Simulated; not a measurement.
Crystal: HBr.

```xyz
2
Lattice="3.3538 0.0000 0.0000 1.6769 4.0388 0.0000 1.6769 0.0000 4.2544" Properties=species:S:1:pos:R:3 pbc="T T T"
Br    5.0400    4.0278    4.2065
H     1.7244    0.0051    4.2396
```

The cell comes from a database or a generator and needn't be the stable form of this composition.

- Program: an electronic-structure code
- Task: single point
- Functional: PBE
- Potentials or basis: built-in PAW
- Cutoff: 420 eV (not typed: the program's choice for these potentials)
- k mesh: 9 × 7 × 6
- Occupations: fermi-dirac, width 0.05 eV
- Spin: no spin polarisation

On this cell: pressure 0.3 GPa; largest force 0.682 eV/Å; band gap on the k mesh 1.55 eV, indirect (least direct gap 1.91 eV).

The same run follows on a disturbed copy (atoms moved at random, drawn with an rms of 0.05 Å):

```xyz
2
Lattice="3.3538 0.0000 0.0000 1.6769 4.0388 0.0000 1.6769 0.0000 4.2544" Properties=species:S:1:pos:R:3 pbc="T T T"
Br    5.0390    4.0242    4.1946
H     1.7024   -0.0188    4.2284
```

Q: What does the disturbed cell give?

A: The energy moves by +5.4 meV/atom; pressure 0.2 GPa; largest force 0.343 eV/Å; band gap on the k mesh 1.49 eV, indirect (least direct gap 1.84 eV).

Forces on the atoms (eV/Å):
```
Br  -0.322  0.014 -0.116
H    0.322 -0.014  0.116
```

Stress tensor (GPa, compression positive):
```
0.44 0.00 0.03
0.00 0.19 0.00
0.03 0.00 0.06
```

Caveats: odd divisions of the mesh miss points on the zone boundary, where band edges often lie, so the gap on the mesh can be too wide.

A k mesh can miss the band edges.

Timing: two timed runs behind this (PBE single point; inputs of 2 atoms) took 6.2 s of wall time each, on 2 threads of Arm Neoverse V1. Launch command: `dft run input.yaml --threads 2 --pin off --max-ram 5120MiB --backend cpu --events-out ev --progress --plain --runs-dir out`. The hosts were shared, and the program was a development build.
